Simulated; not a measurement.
The system is Mn3Si.

```
CELL_PARAMETERS angstrom
0.00000 2.86100 2.86100
2.86100 0.00000 2.86100
2.86100 2.86100 0.00000
ATOMIC_POSITIONS crystal
Mn 0.75000 0.75000 0.75000
Mn 0.25000 0.25000 0.25000
Mn 0.50000 0.50000 0.50000
Si 0.00000 0.00000 0.00000
```

Base run:

```yaml
Program: an electronic-structure code
Functional: PBEsol
Potentials_or_basis: all-electron LAPW, scalar-relativistic
Cutoff: 305 eV
Density_cutoff: 1220 eV
Basis_error_allowed: 0.001 eV/atom
k_mesh: 8 × 8 × 8
Occupations: fermi-dirac, width 0.05 eV
Spin: collinear spin, ferromagnetic start
Starting_moments: "[4.0, 4.0, 4.0, 0.0] μB"
```

Its results: pressure -15.9 GPa; net moment 1.01 μB per cell; site moments Mn -0.84, +2.63; Si +0.04 μB.

After a change of settings the same cell gave: pressure -4.7 GPa; net moment 1.00 μB per cell; site moments Mn -0.45, -1.99, +3.33; Si +0.08 μB. Which change was it?
A. basis error allowed from 0.001 eV/atom to 0.002 eV/atom
B. functional from PBEsol to r2SCAN; basis error allowed from 0.001 eV/atom to 0.002 eV/atom
C. functional from PBEsol to LDA; basis error allowed from 0.001 eV/atom to 0.002 eV/atom

B.

Caveats: so large a pressure means that the cell lies far from this level's equilibrium, or that cutoff or potentials fall short (some runs).

Not every run made on this cell is shown here.

Wall-clock times with 4 atoms in the input: LDA band structure, 21 s; PBEsol single point, 22 s; PBEsol band structure, 23 s; r2SCAN band structure, 4.4 min. They ran on 4 threads of AMD EPYC 7R13 (Zen 3) or Arm Neoverse V1. The times give a sense of scale, and aren't a controlled comparison. The hosts were shared, so the times are rough. The program was a development build.
